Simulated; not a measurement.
# GdPd3 (Pm-3m): a series of runs, part 3 of 3

Earlier steps stand in the parts before.

**5. Single point, PBE, collinear spin, ferromagnetic start**

Input file input.yaml:

```yaml
crystal:
  lattice:
    - [4.08, 0.0, 0.0]
    - [0.0, 4.08, 0.0]
    - [0.0, 0.0, 4.08]
  atoms:
    - { symbol: Gd, position: [0.0, 0.0, 0.0], spin: 7.0 }
    - { symbol: Pd, position: [0.5, 0.5, 0.0] }
    - { symbol: Pd, position: [0.5, 0.0, 0.5] }
    - { symbol: Pd, position: [0.0, 0.5, 0.5] }
hamiltonian:
  xc: pbe
  pseudopotentials: { kind: paw }
magnetization:
  spin_polarized: true
kpoints:
  mp_grid: { grid: [7, 7, 7] }
scf:
  occupations: { method: gaussian, width: 0.023 }
output:
  forces: true
  stress: true
  eigenvalues: true
  write_density: true
  write_potential: true
  elf: true
  volumetric_format: npy
```

Potentials or basis: built-in PAW.

The run is started by

```console
> dft run input.yaml --threads 2 --pin off --max-ram 5632MiB --backend cpu --events-out ev --progress --plain --runs-dir out
```

Output:

```text
Warning: RAYON_NUM_THREADS=2 ignored (pool sized by the plan → 2); use --threads N
Engine: dft, x86_64-unknown-linux-gnu
Pseudopotentials: kind: paw
Pseudopotential: Gd, paw, valence charge 18, recommended cutoff 420 eV (normal), Gd.paw
Pseudopotential: Pd, paw, valence charge 18, recommended cutoff 420 eV (normal), Pd.paw
Functional definition: PBE
  parameter kappa = 0.804
  parameter beta = 0.06672455060314922
  exchange = pbe_x(kappa = kappa, mu = beta*pi^2/3)
  correlation = pbe_c(beta = beta)
Crystal: 4 atoms, lattice volume = 67.917 Å³
Basis set: ecut = 420 eV, 1357 PW (Γ), exchange–correlation on 60×60×60 points (8 copies of the dense FFT grid, shifted against one another)
Bands: 48, of which v1, the nominal top of the filled ones, is band 36 counted from 1 (35 counted from 0)
Symmetry: 48 space group operations
Space group: Pm-3m (ITA 221), of the structure as read, at distance tolerance 4.1e-5 Å
Magnetic group: BNS 221.92 (UNI 1594), of the structure as read, at distance tolerance 4.1e-5 Å
k-points: 20 of 343
Non-local potential: Gd, projectors of the file, l = 0: 3, l = 1: 2, l = 2: 2, l = 3: 3
Non-local potential: Pd, projectors of the file, l = 0: 2, l = 1: 2, l = 2: 2, l = 3: 1
PAW form: soft (Blöchl's): semilocal exchange-correlation on the pseudo side does not see the compensation charge
PAW one-centre angular grid: Gd, 590 points (default); XC on 64 Gauss nodes
PAW one-centre angular grid: Pd, 590 points (default); XC on 64 Gauss nodes
Initial density: superposition of atomic densities (chi_scale 0.1, normalization cell, long waves kept (reshape's long-wave potential 0.00 eV rms))
Starting moments: Σ|m| = 7 μB on 1 of 4 sites
Initial wavefunctions: pseudopotential atomic-orbital guess
Functional: x = pbe(κ = 0.804, μ = 0.2195149727645171), c = pbe(β = 0.06672455060314922)
[... 22 lines left out ...]
Free energy (F): -30254.084276 eV
Harris-Foulkes:  -30254.084276 eV  (|F-HF|=1.59e-8)
Internal energy: -30254.083537 eV  (E = F + TS)
E sigma→0 (E₀):  -30254.083907 eV
Entropy (-TS):   -0.000739 eV (-0.185 meV/atom)
Fermi energy:    18.978103 eV
--- Per-component energies (eV) ---
  E_band       = -354.950831
  E_kinetic    = 1956.149462
  E_local      = -7176.472946  (includes V_loc(G=0)·N_el)
  E_nonlocal   = 940.109196
  E_hartree    = 2957.833958
  E_xc         = -743.787849
  E_vxc        = -893.769133  (∫ρ·V_xc dr)
  E_paw        = -17702.324808  (= ΣΔE_a)
  E_vpaw       = -1096.637645  (= ΣTr[D̂ρ^β])
  E_aug_tail   = 0.000555  (compensation charges beyond the density's cutoff)
  E_ewald      = -10485.591104
  E_smearing   = -0.000739  (= −TS)
  E_closure    = 0.000000  (closes the sum)
  Σ components = -30254.084276   (vs F -30254.084276, Δ=0.00e0)
--- Forces (eV/Å), atoms counted from 1 ---
  atom   1  Gd    -0.00000000     0.00000000     0.00000000
  atom   2  Pd     0.00000000    -0.00000000    -0.00000000
  atom   3  Pd     0.00000000    -0.00000000     0.00000000
  atom   4  Pd     0.00000000    -0.00000000     0.00000000
  max |Σ_I F_I| component: 3.29e-28 eV/Å
--- Stress (GPa, compression-positive) ---
        6.815554       0.000000       0.000000
        0.000000       6.815554       0.000000
       -0.000000       0.000000       6.815554
  P = ⅓ Tr σ = 6.8156 GPa (68.156 kbar)
--- Band table (eV; the first three rows and the last of 40) ---
  k-point 0 ↑: bands = ["-65.0573", "-65.0285", "-65.0285", "-30.8867", "-30.8867", "-30.8867", "-30.8263", "-30.8263", "-30.8263", "-30.6468", "-30.6468", "-30.6468", "-25.2248", "-2.6978", "-2.6978", "-2.6978", "12.5647", "13.9540", "13.9540", "14.3837", "14.4672", "14.4672", "14.4672", "15.2714", "15.2714", "15.2714", "15.2833", "15.2833", "15.2833", "15.2927", "16.5353", "16.5353", "16.5353", "17.8362", "17.8362", "18.3482", "18.8121", "18.8121", "18.8121", "22.4856", "22.4856", "22.7494", "22.7494", "22.7494", "25.0293", "25.0293", "25.0293", "29.7756"]
  k-point 1 ↑: bands = ["-65.0560", "-65.0298", "-65.0285", "-30.8827", "-30.8827", "-30.8819", "-30.8276", "-30.8276", "-30.8266", "-30.6529", "-30.6494", "-30.6494", "-25.2224", "-2.7335", "-2.7015", "-2.7015", "12.8273", "14.0955", "14.1111", "14.5035", "14.5275", "14.6019", "14.6019", "15.2576", "15.2576", "15.2651", "15.2928", "15.2928", "15.3013", "15.3076", "16.4397", "16.6387", "16.6387", "17.7208", "17.8631", "18.2234", "18.4398", "18.4398", "18.8125", "21.0841", "22.3390", "22.4684", "22.4684", "23.3962", "24.9659", "25.3611", "25.3611", "28.7230"]
  k-point 2 ↑: bands = ["-65.0526", "-65.0332", "-65.0285", "-30.8724", "-30.8724", "-30.8703", "-30.8317", "-30.8317", "-30.8274", "-30.6679", "-30.6556", "-30.6556", "-25.2170", "-2.8125", "-2.7099", "-2.7099", "13.5427", "14.4196", "14.5292", "14.6764", "14.7902", "14.9466", "14.9466", "15.2329", "15.2329", "15.2479", "15.3641", "15.3641", "15.3702", "15.3816", "16.1822", "16.8690", "16.8690", "17.4342", "17.6447", "17.6447", "17.8236", "17.9745", "18.8133", "19.2861", "21.7147", "21.7147", "21.9912", "23.4782", "24.8334", "26.4368", "26.4368", "27.6526"]
  k-point 19 ↓: bands = ["-65.0359", "-65.0345", "-65.0345", "-30.9089", "-30.9075", "-30.9075", "-30.8127", "-30.7690", "-30.7690", "-30.7680", "-30.6114", "-30.6114", "-22.1628", "-0.6457", "-0.6341", "-0.6341", "14.3261", "14.3932", "14.3932", "14.7708", "15.9960", "15.9960", "16.1311", "16.6234", "16.7622", "16.7622", "16.8959", "16.8959", "18.2068", "18.2068", "18.4940", "18.7446", "20.2617", "20.3694", "20.3694", "20.4680", "20.4848", "20.4848", "20.6853", "21.1815", "21.4863", "21.4863", "21.8994", "21.8994", "22.7464", "25.8427", "25.8427", "29.7904"]
```

v_z.tsv:

```text
# z_ang	v_es[eV]	v_tot_up[eV]	v_tot_dn[eV]
# format = dft-planar-average/11
# xc	pbe
# density_cutoff_ev	1680
# datasets	Gd=:simpson_from_first_knot:soft	Pd=:simpson_from_first_knot:soft
# lattice	4.080000000	0.000000000	0.000000000
# lattice	0.000000000	4.080000000	0.000000000
# lattice	0.000000000	0.000000000	4.080000000
# sites	4
# site	64	0.000000000	0.000000000	0.000000000
# site	46	2.040000000	2.040000000	0.000000000
# site	46	2.040000000	0.000000000	2.040000000
# site	46	0.000000000	2.040000000	2.040000000
0.000000	3.276098e0	-1.115606e1	-1.092277e1
0.136000	3.794560e0	-1.050881e1	-1.027619e1
0.272000	5.235556e0	-8.683007e0	-8.452900e0
0.408000	7.332412e0	-5.972348e0	-5.747497e0
0.544000	9.821197e0	-2.710127e0	-2.494803e0
0.680000	1.246794e1	7.627967e-1	9.598527e-1
[... 22 lines left out ...]
3.808000	5.235556e0	-8.683007e0	-8.452900e0
3.944000	3.794560e0	-1.050881e1	-1.027619e1
```

It took 6.9 s on 2 threads of Intel Xeon Platinum 8375C at 2.90GHz (Ice Lake), shared host; peak memory 0.55 GiB.

Results:

| Item | Value |
| --- | --- |
| Free energy | -30254.0843 eV |
| Pressure | 6.8 GPa |
| Band gap on the k mesh | none (metal or under the smearing width) |
| Net moment | 7.06 μB per cell |
| Absolute moment | 7.07 μB per cell |
| Site moments | Gd +6.93; Pd +0.01 μB |

Levels at points of the mesh, in eV from the Fermi level:
Spin up:
```tsv
k point	band 37	band 38	band 39	band 40	band 41	band 42
(0.00, 0.00, 0.00)	-0.17	-0.17	-0.17	3.51	3.51	3.77
```
Spin down:
```
           k point  band 30  band 31  band 32  band 33  band 34  band 35
(0.00, 0.00, 0.00)    -0.16    -0.16    -0.16     1.37     1.37     1.37
```

Caveat: spin-orbit coupling is left out, which moves the levels of the heavy elements; without U or exact exchange the f levels are misplaced, which can shift volumes.

**6. Single point, PBE, collinear spin, ferromagnetic start**

input.yaml: that of step 5 with these lines changed.

```diff
@@ -18,3 +18,3 @@
 scf:
-  occupations: { method: gaussian, width: 0.023 }
+  occupations: { method: gaussian, width: 0.024 }
 output:
```

Potentials or basis: built-in PAW.

The run is started by

```console
> dft run input.yaml --threads 2 --pin off --max-ram 5632MiB --backend cpu --events-out ev --progress --plain --runs-dir out
```

Wall time 7.3 s (2 threads of Intel Xeon Platinum 8375C at 2.90GHz (Ice Lake), shared host); peak memory 0.54 GiB.

The run converged. Its results:

```yaml
Free_energy: -30254.0843 eV
Pressure: 6.8 GPa
Band_gap_on_the_k_mesh: none (metal or under the smearing width)
Net_moment: 7.06 μB per cell
Absolute_moment: 7.07 μB per cell
Site_moments: Gd +6.93; Pd +0.01 μB
```

Levels at points of the mesh, in eV from the Fermi level:
Spin up:
| k point | band 37 | band 38 | band 39 | band 40 | band 41 | band 42 |
| --- | --- | --- | --- | --- | --- | --- |
| (0.00, 0.00, 0.00) | -0.17 | -0.17 | -0.17 | 3.51 | 3.51 | 3.77 |
Spin down:
```tsv
k point	band 28	band 29	band 30	band 31	band 32	band 33	band 34	band 35	band 36	band 37
(0.00, 0.00, 0.00)	-1.12	-0.63	-0.16	-0.16	-0.16	1.37	1.37	1.37	1.40	1.40
```

Caveat: spin-orbit coupling is left out, which moves the levels of the heavy elements; without U or exact exchange the f levels are misplaced, which can shift volumes.

**7. Summary**

```csv
smearing,gap on the mesh (eV),pressure (GPa),moment (μB)
gaussian 0.02 eV,none,6.8,7.06
gaussian 0.021 eV,none,6.8,7.06
gaussian 0.022 eV,none,6.8,7.06
gaussian 0.023 eV,none,6.8,7.06
gaussian 0.024 eV,none,6.8,7.06
```

Alike in all rows: task single point; level PBE; potentials or basis built-in PAW; spin collinear, ferromagnetic start; cell as given; k mesh 7 × 7 × 7; cutoff (eV) 420.

Every run on the cell as given and a fine mesh finds a metal.

Caveats: spin-orbit coupling is left out, which moves the levels of the heavy elements; without U or exact exchange the f levels are misplaced, which can shift volumes.

Total energies depend on the potentials used, so only differences within one code and one set of settings carry meaning.
